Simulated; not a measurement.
# Varying the input for Ga2Cu

All trials start from this input:

```yaml
crystal:
  lattice:
    - [2.83, 0.0, 0.0]
    - [0.0, 2.83, 0.0]
    - [0.0, 0.0, 5.839]
  atoms:
    - { symbol: Ga, position: [0.5, 0.5, 0.295] }
    - { symbol: Ga, position: [0.5, 0.5, 0.705] }
    - { symbol: Cu, position: [0.0, 0.0, 0.0] }
basis:
  ecutwfc: 420
kpoints:
  mp_grid: { grid: [6, 6, 4] }
hamiltonian:
  xc: pbe
scf:
  occupations: { method: gaussian, width: 0.1 }
output:
  forces: true
  stress: true
  eigenvalues: true
```

Command:

```bash
dft run input.yaml --threads 1 --pin off --max-ram 1331MiB --backend cpu --events-out ev --progress --plain --runs-dir out
```

The run converges in 7 SCF iterations on 30 irreducible k-points: pressure 0.91 GPa, largest force 0.929 eV/Å, no gap.

Settings here are deliberately varied, not converged. Each trial's input is given as a difference from the reference's; energies are extrapolated to zero smearing where there is one, and pressure is positive in compression. Charged cells sit in a uniform background, and their pressures hang on that convention.

Trial 1:

```diff
 scf:
+  n_extra_bands: 0
+  max_iter: 83
```

The program refuses the input:

```text
Error: inconsistent input (scf.n_extra_bands, scf.occupations.method): n_bands = 23 leaves no empty band above the 23 bands per channel that the deck's 45 electrons occupy, and the occupations search for the Fermi level (a smearing at a finite width, or tetrahedra): a level found among occupied bands alone can fill a metal as an insulator …
```

Next try, with these keys changed back:

```diff
 scf:
-  n_extra_bands: 0
```

The run converges in 7 SCF iterations on 30 irreducible k-points: the reference's energy to 0.01 meV per atom, pressure 0.91 GPa, largest force 0.929 eV/Å, no gap.

Trial 2:

```diff
+total_charge: -1
 basis:
+  ecutrho_ratio: 12
 kpoints:
-  mp_grid: { grid: [6, 6, 4] }
+  mp_grid: { kspacing: 0.97 }
+  band_path: { path: [[0, 0, 0], [0.5, 0, 0], [0.5, 0.5, 0.5]], npoints: 4 }
 hamiltonian:
-  xc: pbe
+  xc: pbesol
 scf:
-  occupations: { method: gaussian, width: 0.1 }
+  occupations: { method: fermi_dirac, width: "3000 K" }
+  max_iter: 20
+accuracy: medium
```

The run converges in 12 SCF iterations on 6 irreducible k-points: pressure -8.25 GPa (with the neutralising background of the charged cell), largest force 0.768 eV/Å, no gap.

Trial 3 (volume scaled):

```diff
 crystal:
   lattice:
-    - [2.83, 0.0, 0.0]
-    - [0.0, 2.83, 0.0]
-    - [0.0, 0.0, 5.839]
+    - [2.9213527267, 0.0, 0.0]
+    - [0.0, 2.9213527267, 0.0]
+    - [0.0, 0.0, 6.0274835941]
 kpoints:
-  mp_grid: { grid: [6, 6, 4] }
+  mp_grid: { kspacing: 1.2 }
 scf:
-  occupations: { method: gaussian, width: 0.1 }
+  occupations: { method: tetrahedron }
```

The run converges in 11 SCF iterations on 3 irreducible k-points: energy 356 meV per atom below the reference, pressure -6.79 GPa, largest force 0.575 eV/Å, no gap. It warns that the printed bands weren't solved further after the SCF; that forces and stress under tetrahedra may miss the energy's slope.

Trial 4 (left-handed cell):

```diff
 crystal:
   lattice:
-    - [2.83, 0.0, 0.0]
-    - [0.0, 2.83, 0.0]
-    - [0.0, 0.0, 5.839]
+    - [0.0, 2.83, 0.0]
+    - [2.83, 0.0, 0.0]
+    - [0.0, 0.0, 5.839]
 scf:
-  occupations: { method: gaussian, width: 0.1 }
+  occupations: { method: tetrahedron }
+  max_iter: 96
```

The run converges in 8 SCF iterations on 30 irreducible k-points: energy 14.8 meV per atom below the reference, pressure 0.50 GPa, largest force 0.856 eV/Å, no gap. It warns that the printed bands weren't solved further after the SCF; that forces and stress under tetrahedra may miss the energy's slope.

Trial 5:

```diff
 basis:
-  ecutwfc: 420
+  ecutwfc: 150
```

The run converges in 12 SCF iterations on 30 irreducible k-points: energy 55.03 eV per atom above the reference, pressure 26.94 GPa (unreliable at so low a cutoff), largest force 1.191 eV/Å (unreliable too), no gap. It warns that the cutoff lies under the recommended one, 420 eV for these potentials.

Trial 6:

```diff
 kpoints:
-  mp_grid: { grid: [6, 6, 4] }
+  mp_grid: { grid: [4, 4, 2] }
 scf:
-  occupations: { method: gaussian, width: 0.1 }
+  occupations: { method: methfessel_paxton, width: "0.01 Ry" }
+  mixing: { algorithm: anderson, beta: 0.25, q_tf: 1.3 }
+  initial_density: { chi_scale: 0, normalization: atom }
+  max_iter: 82
```

The run converges in 12 SCF iterations on 12 irreducible k-points: energy 4.06 meV per atom below the reference, pressure 2.68 GPa, largest force 1.016 eV/Å, no gap.

Wall time of the runs with 3 atoms in the input, where recorded: PBE single point (6 runs), 3 to 6.5 s each; PBEsol single point, 7.6 s. They ran on one thread (processor not recorded). This isn't a like-for-like benchmark. The program was a development build.
